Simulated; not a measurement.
## PbO2: the effect of functional

Crystal: PbO2.

```
Pb O
1.0
     0.00000    2.75499    2.75499
     2.75499    0.00000    2.75499
     2.75499    2.75499    0.00000
Pb O
1 2
Direct
  0.00000 0.00000 0.00000
  0.75000 0.75000 0.75000
  0.25000 0.25000 0.25000
```

The cell comes from a database or a generator and needn't be the stable form of this composition.

The cell isn't the ideal one: volume scaled by 1.06.

Alike in all runs:

```yaml
Program: an electronic-structure code
Task: single point
Potentials_or_basis: all-electron LAPW, scalar-relativistic
Basis_error_allowed: 0.002 eV/atom
k_mesh: 9 × 9 × 9
Occupations: fermi-dirac, width 0.05 eV
Spin: no spin polarisation
```

```tsv
functional	cutoff	pressure (GPa)
LDA	278 eV (chosen from the basis error)	-15.9
PBEsol	278 eV (chosen from the basis error)	-11.9
r2SCAN	279 eV (chosen from the basis error)	?
```

Question: What does the run with functional r2SCAN give?

Answer: Pressure -13.1 GPa.

Wall-clock times with 3 atoms in the input: LDA single point, 6.6 s; PBEsol single point, 7 s; r2SCAN single point, 8.4 s. They ran on 2 threads of Intel Xeon Platinum 8259CL (Skylake/Cascade Lake). This isn't a like-for-like benchmark. The hosts were shared, and the program was a development build.
